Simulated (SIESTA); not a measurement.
The system is CaHI.

```
CELL_PARAMETERS angstrom
4.07100 0.00000 0.00000
0.00000 4.07100 0.00000
0.00000 0.00000 8.94100
ATOMIC_POSITIONS crystal
I 0.50000 0.00000 0.32500
I 0.00000 0.50000 0.67500
Ca 0.50000 0.00000 0.84000
Ca 0.00000 0.50000 0.16000
H 0.50000 0.50000 0.00000
H 0.00000 0.00000 0.00000
```

Base run:

```yaml
Program: SIESTA 5.4.2
Functional: PBEsol
Potentials_or_basis: PseudoDojo 0.4 standard (PBEsol files)
Basis: DZP (energy shift 0.003 Ry; two zetas on semicore shells; d shell added on Ca)
Grid_cutoff: 800 Ry
Energy_shift: 0.003 Ry
k_mesh: 7 × 7 × 3
Occupations: fermi-dirac, width 0.05 eV
Spin: no spin polarisation
```

Its results: band gap on the k mesh 3.29 eV, indirect (least direct gap 3.34 eV); pressure -2.8 GPa; largest force 0.966 eV/Å.

Q: The run is repeated on the same cell with these changes: functional from PBEsol to LDA; potentials or basis from PseudoDojo 0.4 standard (PBEsol files) to PseudoDojo 0.4 standard (LDA files). What comes out?

A: Band gap on the k mesh 3.22 eV, indirect (least direct gap 3.27 eV); pressure -4.2 GPa; largest force 0.936 eV/Å.

Caveats: spin-orbit coupling is left out, which moves the levels of the heavy elements; the mesh misses the band edges, which the band path finds closer together; the basis of atomic orbitals isn't converged, which shifts pressures, moduli and gaps.

Wall time of the runs with 6 atoms in the input: LDA band structure, 84 s; PBEsol band structure, 90 s. They ran on one thread of Arm Neoverse V1. Launch command of the longer: `siesta < CaHI.fdf > CaHI.out 2>&1`. This isn't a like-for-like benchmark. The hosts were shared with other jobs.
